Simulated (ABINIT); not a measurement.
# Zr2CN (R-3m) in ABINIT: reference runs

Aim: a first look at Zr2CN with PBE, on the cell as given and on a disturbed one.

Everything below comes from runs of ABINIT 10.8.3 (patched build). Logs are shortened: lines on timing, memory, paths and dates and some standing lists are left out, and cuts for length are marked. The log counts tension as positive stress, the text compression.

### Step 1. The crystal as given

The structure is trigonal, space group R-3m (No. 166). Conventional cell: a = 3.290 Å, b = 3.290 Å, c = 16.118 Å, α = 90.00°, β = 90.00°, γ = 120.00°. Zr (site symmetry 3m) has 3 C at 2.32 Å and 3 N at 2.34 Å as nearest neighbours. N (site symmetry -3m) has 6 Zr at 2.34 Å as nearest neighbours. Around C (site symmetry -3m) lie 6 Zr at 2.32 Å.

The cell comes from a database or a generator and needn't be the stable form of this composition.

### Step 2. Single point, PBE

The input, run.abi:

```
pp_dirpath "./"
pseudos "Zr.GGA_PBE-JTH.xml, N.GGA_PBE-JTH.xml, C.GGA_PBE-JTH.xml"

acell 5.6985072757 5.6985072757 5.6985072756 Angstrom
rprim
     0.2886690704     0.1666631655     0.9428115172
    -0.2886690704     0.1666631655     0.9428115172
     0.0000000000    -0.3333263310     0.9428115172
ntypat 3
znucl 40 7 6
natom 4
typat 1 1 2 3
xred
     0.2509327400     0.2509327400     0.2509327400
     0.7490672600     0.7490672600     0.7490672600
     0.5000000000     0.5000000000     0.5000000000
     0.0000000000     0.0000000000     0.0000000000

ecut 26.0
pawecutdg 48.0

kptopt 1
ngkpt 9 9 9
nshiftk 1
shiftk 0.0 0.0 0.0

ixc 11

nband 21
occopt 3
tsmear 0.00183747

nstep 100
tolvrs 1.0e-9

iomode 3
prtwf 0
prtden 0
prteig 0
prtebands 0
enunit 2
```

Potentials or basis: JTH PAW PBE v2.0.

Launch:

```bash
$ abinit run.abi > log 2>&1
```

run.abo:

```text
.Version 10.8.3 of ABINIT
 Symmetries : space group R-3 m (#166); Bravais hR (rhombohedral)
================================================================================
 Values of the parameters that define the memory need of the present run
     intxc =       0    ionmov =       0      iscf =      17    lmnmax =      18
     lnmax =       6     mgfft =      50  mpssoang =       3    mqgrid =    3001
     natom =       4  nloc_mem =       2    nspden =       1   nspinor =       1
    nsppol =       1      nsym =      12    n1xccc =       1    ntypat =       3
    occopt =       3   xclevel =       2
       mpw =        2172          nfft =      125000          nkpt =          85
 PAW method is used; the additional fine FFT grid is defined by:
   mgfftf=        72    nfftf =    373248
================================================================================
================================================================================

--------------------------------------------------------------------------------
------------- Echo of variables that govern the present computation ------------
--------------------------------------------------------------------------------
 -outvars: echo values of preprocessed input variables --------
            acell      1.0768618078E+01  1.0768618078E+01  1.0768618077E+01 Bohr
              amu      9.12240000E+01  1.40067400E+01  1.20110000E+01
             ecut      2.60000000E+01 Hartree
           enunit           2
                       outvar_i_n : Printing only first  50 k-points.
              ixc          11
                       outvar_i_n : Printing only first  50 k-points.
         kptrlatt        9    0    0      0    9    0      0    0    9
          kptrlen      5.59542055E+01
            natom           4
            nband          21
            ngfft          50      50      50
          ngfftdg          72      72      72
             nkpt          85
            nstep         100
             nsym          12
           ntypat           3
                       prtocc : prtvol=0, do not print more k-points.
           occopt           3
        pawecutdg      4.80000000E+01 Hartree
         pawxcdev           0
           prtden           0
        prtebands           0
           prteig           0
            prtwf           0
            rprim      2.8866907040E-01  1.6666316550E-01  9.4281151720E-01
                      -2.8866907040E-01  1.6666316550E-01  9.4281151720E-01
                       0.0000000000E+00 -3.3332633100E-01  9.4281151720E-01
          spgroup         166
           tolvrs      1.00000000E-09
           tsmear      1.83747000E-03 Hartree
            typat      1  1  2  3
           useylm           1
                       outvars : Printing only first  50 k-points.
           xangst     -2.7575059776E-17  8.3643368513E-12  4.0444974857E+00
                      -1.6848405222E-16  2.4968719809E-11  1.2073357385E+01
                      -5.2372111562E-17  1.6666475609E-11  8.0589274355E+00
                       0.0000000000E+00  0.0000000000E+00  0.0000000000E+00
            xcart     -5.2109310883E-17  1.5806305874E-11  7.6429925649E+00
                      -3.1838871527E-16  4.7184042153E-11  2.2815338878E+01
                      -9.8968947488E-17  3.1495074386E-11  1.5229165722E+01
                       0.0000000000E+00  0.0000000000E+00  0.0000000000E+00
             xred      2.5093274000E-01  2.5093274000E-01  2.5093274000E-01
                       7.4906726000E-01  7.4906726000E-01  7.4906726000E-01
                       5.0000000000E-01  5.0000000000E-01  5.0000000000E-01
                       0.0000000000E+00  0.0000000000E+00  0.0000000000E+00
            znucl       40.00000    7.00000    6.00000

================================================================================

 chkinp: Checking input parameters for consistency.

================================================================================
== DATASET  1 ==================================================================

--- !DatasetInfo
iteration_state: {dtset: 1, }
dimensions: {natom: 4, nkpt: 85, mband: 21, nsppol: 1, nspinor: 1, nspden: 1, mpw: 2172, }
cutoff_energies: {ecut:  26.0, pawecutdg:  48.0, }
electrons: {nelect:   3.30000000E+01, charge:   0.00000000E+00, occopt:   3.00000000E+00, tsmear:   1.83747000E-03, }
meta: {optdriver: 0, ionmov: 0, optcell: 0, iscf: 17, paral_kgb: 0, }
...

 Exchange-correlation functional for the present dataset will be:
  GGA: Perdew-Burke-Ernzerhof functional - ixc=11
  J.P.Perdew, K.Burke, M.Ernzerhof, PRL 77, 3865 (1996)

 Real(R)+Recip(G) space primitive vectors, cartesian coordinates (Bohr,Bohr^-1):
 R(1)=  3.1085670  1.7947320 10.1527771  G(1)=  0.1608458  0.0928644  0.0328317
 R(2)= -3.1085670  1.7947320 10.1527771  G(2)= -0.1608458  0.0928644  0.0328317
 R(3)=  0.0000000 -3.5894640 10.1527771  G(3)=  0.0000000 -0.1857288  0.0328317
 Unit cell volume ucvol=  3.3985678E+02 bohr^3
 Angles (23,13,12)=  3.35565840E+01  3.35565840E+01  3.35565840E+01 degrees

 Coarse grid specifications (used for wave-functions):

 getcut: wavevector=  0.0000  0.0000  0.0000  ngfft=  50  50  50
         ecut(hartree)=     26.000   => boxcut(ratio)=   2.02303

 Fine grid specifications (used for densities):

 getcut: wavevector=  0.0000  0.0000  0.0000  ngfft=  72  72  72
         ecut(hartree)=     48.000   => boxcut(ratio)=   2.14381

--- Pseudopotential description ------------------------------------------------
- pspini: atom type   1  psp file is ./Zr.GGA_PBE-JTH.xml
 Pseudopotential format is: paw10
[... 64 lines left out ...]
- [  0.0000000,  -3.5894640,  10.1527771, ]
lattice_lengths: [  10.76862,   10.76862,   10.76862, ]
lattice_angles: [ 33.557,  33.557,  33.557, ] # degrees, (23, 13, 12)
lattice_volume:   3.3985678E+02
convergence: {deltae: -1.705E-13, res2:  1.107E-10, residm:  6.653E-04, diffor: null, }
etotal    :  -1.10996311E+02
entropy   :   0.00000000E+00
fermie    :   4.80061495E-01
cartesian_stress_tensor: # hartree/bohr^3
- [ -1.75799644E-06,   0.00000000E+00,   0.00000000E+00, ]
- [  0.00000000E+00,  -1.75799590E-06,  -3.87852187E-13, ]
- [  0.00000000E+00,  -3.87852187E-13,  -1.68804158E-05, ]
pressure_GPa:   2.0003E-01
xred      :
- [  2.5093E-01,   2.5093E-01,   2.5093E-01, Zr]
- [  7.4907E-01,   7.4907E-01,   7.4907E-01, Zr]
- [  5.0000E-01,   5.0000E-01,   5.0000E-01,  N]
- [  0.0000E+00,   0.0000E+00,   0.0000E+00,  C]
cartesian_forces: # hartree/bohr
- [  5.52566278E-20,   1.62874745E-14,  -4.92209230E-04, ]
- [ -1.09466736E-19,  -1.62875008E-14,   4.92209230E-04, ]
- [  2.71050543E-20,   1.31684493E-20,  -2.71050543E-20, ]
- [  2.71050543E-20,   1.31684493E-20,  -2.71050543E-20, ]
force_length_stats: {min:   4.05311731E-20, max:   4.92209230E-04, mean:   2.46104615E-04, }
...

 Integrated electronic density in atomic spheres:
 ------------------------------------------------
 Atom  Sphere_radius  Integrated_density
    1        2.22030          9.04239102
    2        2.22030          9.04239102
    3        1.20497          2.52326759
    4        1.50737          2.42247640

================================================================================

 ----iterations are completed or convergence reached----

 Mean square residual over all n,k,spin=   59.068E-08; max=  66.528E-05
 reduced coordinates (array xred) for    4 atoms
       0.250932740000      0.250932740000      0.250932740000
       0.749067260000      0.749067260000      0.749067260000
       0.500000000000      0.500000000000      0.500000000000
       0.000000000000      0.000000000000      0.000000000000
 rms dE/dt=  3.5336E-03; max dE/dt=  4.9973E-03; dE/dt below (all hartree)
    1       0.004997290617      0.004997290617      0.004997290617
    2      -0.004997290617     -0.004997290617     -0.004997290617
    3       0.000000000000      0.000000000000      0.000000000000
    4       0.000000000000      0.000000000000      0.000000000000

 cartesian coordinates (angstrom) at end:
    1     -0.00000000000000     0.00000000000836     4.04449748571231
    2     -0.00000000000000     0.00000000002497    12.07335738532728
    3     -0.00000000000000     0.00000000001667     8.05892743551980
    4      0.00000000000000     0.00000000000000     0.00000000000000

 cartesian forces (hartree/bohr) at end:
    1      0.00000000000000     0.00000000000002    -0.00049220922952
    2     -0.00000000000000    -0.00000000000002     0.00049220922952
    3      0.00000000000000     0.00000000000000    -0.00000000000000
    4      0.00000000000000     0.00000000000000    -0.00000000000000
 frms,max,avg= 2.0094358E-04 4.9220923E-04   0.000E+00  0.000E+00  0.000E+00 h/b

 cartesian forces (eV/Angstrom) at end:
    1      0.00000000000000     0.00000000000084    -0.02531041622976
    2     -0.00000000000000    -0.00000000000084     0.02531041622976
    3      0.00000000000000     0.00000000000000    -0.00000000000000
    4      0.00000000000000     0.00000000000000    -0.00000000000000
 frms,max,avg= 1.0332934E-02 2.5310416E-02   0.000E+00  0.000E+00  0.000E+00 e/A
 length scales= 10.768618077566 10.768618077566 10.768618077377 bohr
              =  5.698507275700  5.698507275700  5.698507275600 angstroms
 Fermi (or HOMO) energy (hartree) =   0.48006   Average Vxc (hartree)=  -0.45354
 Eigenvalues (hartree) for nkpt=  85  k points:
 kpt#   1, nband= 21, wtk=  0.00137, kpt=  0.0000  0.0000  0.0000 (reduced coord)
  -1.32360   -1.31934   -0.53852   -0.50612   -0.50612   -0.50309   -0.50300   -0.50300
  -0.07055    0.10550    0.23693    0.31258    0.31258    0.44058    0.44792    0.44792
   0.48643    0.48643    0.48652    0.55353    0.55353
      occupation numbers for kpt#   1
   2.00000    2.00000    2.00000    2.00000    2.00000    2.00000    2.00000    2.00000
   2.00000    2.00000    2.00000    2.00000    2.00000    2.00000    2.00000    2.00000
   0.06051    0.06051    0.05785    0.00000    0.00000
 prteigrs : prtvol=0 or 1, do not print more k-points.

 Fermi (or HOMO) energy (eV) =  13.06314   Average Vxc (eV)= -12.34146
 Eigenvalues (   eV  ) for nkpt=  85  k points:
 kpt#   1, nband= 21, wtk=  0.00137, kpt=  0.0000  0.0000  0.0000 (reduced coord)
 -36.01704  -35.90112  -14.65397  -13.77223  -13.77223  -13.68989  -13.68722  -13.68722
  -1.91965    2.87085    6.44725    8.50587    8.50587   11.98873   12.18852   12.18852
  13.23651   13.23651   13.23882   15.06230   15.06230
 prteigrs : prtvol=0 or 1, do not print more k-points.

--- !EnergyTerms
iteration_state     : {dtset: 1, }
comment             : Components of total free energy in Hartree
kinetic             :  3.35207344197511E+01
hartree             :  1.43571098965079E+01
xc                  : -1.84901827102449E+01
Ewald energy        : -9.91228115317320E+01
psp_core            :  3.75449580512472E+00
local_psp           : -6.89703279712875E+01
PAW spherical_terms :  2.39550758412619E+01
internal            : -1.10995906250619E+02
'-kT*entropy'       : -4.03007942858976E-04
total_energy        : -1.10996309258562E+02
total_energy_eV     : -3.02036344311308E+03
...

--- !EnergyTermsDC
iteration_state     : {dtset: 1, }
comment             : '"Double-counting" decomposition of free energy'
band_energy         : -6.87235733165123E+00
Ewald energy        : -9.91228115317320E+01
psp_core            :  3.75449580512472E+00
xc_dc               : -1.19527776498011E+01
PAW spherical_terms :  3.19754297222220E+00
internal            : -1.10995907735837E+02
'-kT*entropy'       : -4.03007942858976E-04
total_energy_dc     : -1.10996310743780E+02
total_energy_dc_eV  : -3.02036348352793E+03
...

--- !EnergyTermsWithPAWCore
iteration_state     : {dtset: 1, }
comment             : 'Components of total free energy, including PAW core contributions'
Total energy        : -7.29066146822573E+03
Total energy DC     : -7.29066146971095E+03
Total energy (eV)   : -1.98389005200581E+05
Total energy DC (eV): -1.98389005240996E+05
...

 Cartesian components of stress tensor (hartree/bohr^3)
  sigma(1 1)= -1.75799644E-06  sigma(3 2)= -3.87852187E-13
  sigma(2 2)= -1.75799590E-06  sigma(3 1)=  0.00000000E+00
  sigma(3 3)= -1.68804158E-05  sigma(2 1)=  0.00000000E+00

-Cartesian components of stress tensor (GPa)         [Pressure=  2.0003E-01 GPa]
- sigma(1 1)= -5.17220410E-02  sigma(3 2)= -1.14110053E-08
- sigma(2 2)= -5.17220250E-02  sigma(3 1)=  0.00000000E+00
- sigma(3 3)= -4.96638980E-01  sigma(2 1)=  0.00000000E+00

== END DATASET(S) ==============================================================
================================================================================

 -outvars: echo values of variables after computation  --------
            acell      1.0768618078E+01  1.0768618078E+01  1.0768618077E+01 Bohr
           etotal     -1.1099631074E+02
            fcart      5.5256627834E-20  1.6287474493E-14 -4.9220922952E-04
                      -1.0946673646E-19 -1.6287500830E-14  4.9220922952E-04
                       2.7105054312E-20  1.3168449345E-20 -2.7105054312E-20
                       2.7105054312E-20  1.3168449345E-20 -2.7105054312E-20
            rprim      2.8866907040E-01  1.6666316550E-01  9.4281151720E-01
                      -2.8866907040E-01  1.6666316550E-01  9.4281151720E-01
                       0.0000000000E+00 -3.3332633100E-01  9.4281151720E-01
           strten     -1.7579964406E-06 -1.7579958960E-06 -1.6880415815E-05
                      -3.8785218726E-13  0.0000000000E+00  0.0000000000E+00
           xangst     -2.7575059776E-17  8.3643368513E-12  4.0444974857E+00
                      -1.6848405222E-16  2.4968719809E-11  1.2073357385E+01
                      -5.2372111562E-17  1.6666475609E-11  8.0589274355E+00
                       0.0000000000E+00  0.0000000000E+00  0.0000000000E+00
             xred      2.5093274000E-01  2.5093274000E-01  2.5093274000E-01
                       7.4906726000E-01  7.4906726000E-01  7.4906726000E-01
                       5.0000000000E-01  5.0000000000E-01  5.0000000000E-01
                       0.0000000000E+00  0.0000000000E+00  0.0000000000E+00
 Calculation completed.
```

Wall time 9.5 min (1 thread of Intel Xeon at 2.70GHz, shared host); peak memory 0.37 GiB.

What came out:

| Quantity | Value |
| --- | --- |
| Free energy | -3020.3635 eV |
| Pressure | 0.2 GPa |
| Largest force | 0.025 eV/Å |
| Band gap on the k mesh | none (metal or under the smearing width) |
| Valence electrons inside the program's atomic spheres | Zr 9.04; N 2.52; C 2.42 |

Forces on the atoms (eV/Å):
```
Zr   0.000  0.000 -0.025
Zr   0.000  0.000  0.025
N    0.000  0.000  0.000
C    0.000  0.000  0.000
```

### Step 3. Single point, PBE (atoms moved at random, drawn with an rms of 0.05 Å)

The input, run.abi:

```
# Pseudopotentials
pp_dirpath "./"
pseudos "Zr.GGA_PBE-JTH.xml, N.GGA_PBE-JTH.xml, C.GGA_PBE-JTH.xml"

# Structure
acell 10.7686180702 10.7686180702 10.7686180701
rprim
     0.2886690704     0.1666631655     0.9428115172
    -0.2886690704     0.1666631655     0.9428115172
     0.0000000000    -0.3333263310     0.9428115172
ntypat 3
znucl 40 7 6
natom 4
typat 1 1 2 3
xred
     0.2688610000     0.2418570000     0.2483910000
     0.7384120000     0.7651300000     0.7474790000
     0.4985140000     0.5107890000     0.4936550000
     0.0035350000    -0.0054750000     0.0103570000
chkprim 0
chksymtnons 0
tolsym 1.0e-6

# Plane-wave basis
ecut 26.0
pawecutdg 48.0

# k points
kptopt 1
ngkpt 9 9 9
nshiftk 1
shiftk 0.0 0.0 0.0

# Exchange and correlation
ixc 11

# Bands and occupations
nband 21
occopt 3
tsmear 0.05 eV

# SCF cycle
nstep 100
tolvrs 1.0e-9

# Output
iomode 3
prtwf 0
prteig 0
prtebands 0
prtden 1
prtvha 1
prtvclmb 1
prtpot 1
```

Potentials or basis: JTH PAW PBE v2.0.

Launch:

```bash
$ abinit run.abi > log 2>&1
```

Run time: 32 min. Hardware: 1 thread of Intel Xeon at 2.70GHz, shared host; peak memory 0.75 GiB.

It converged, with:

- Free energy: -3020.3288 eV
- Pressure: 0.7 GPa
- Largest force: 0.557 eV/Å
- Band gap on the k mesh: none (metal or under the smearing width)
- Valence electrons inside the program's atomic spheres: Zr 9.04, 9.05; N 2.54; C 2.43

Forces on the atoms (eV/Å):
```
Zr  -0.401 -0.156 -0.185
Zr   0.409 -0.109  0.322
N    0.197 -0.141  0.184
C   -0.206  0.406 -0.321
```

Stress tensor (GPa, compression positive):
```
0.40 0.65 1.24
0.65 0.27 0.05
1.24 0.05 1.34
```

Levels at points of the mesh, in eV from the Fermi level:
| k point | band 12 | band 13 | band 14 | band 15 | band 16 | band 17 | band 18 | band 19 | band 20 | band 21 |
| --- | --- | --- | --- | --- | --- | --- | --- | --- | --- | --- |
| (0.00, 0.00, 0.00) | -4.55 | -4.50 | -1.08 | -0.92 | -0.91 | 0.17 | 0.19 | 0.20 | 1.98 | 2.00 |
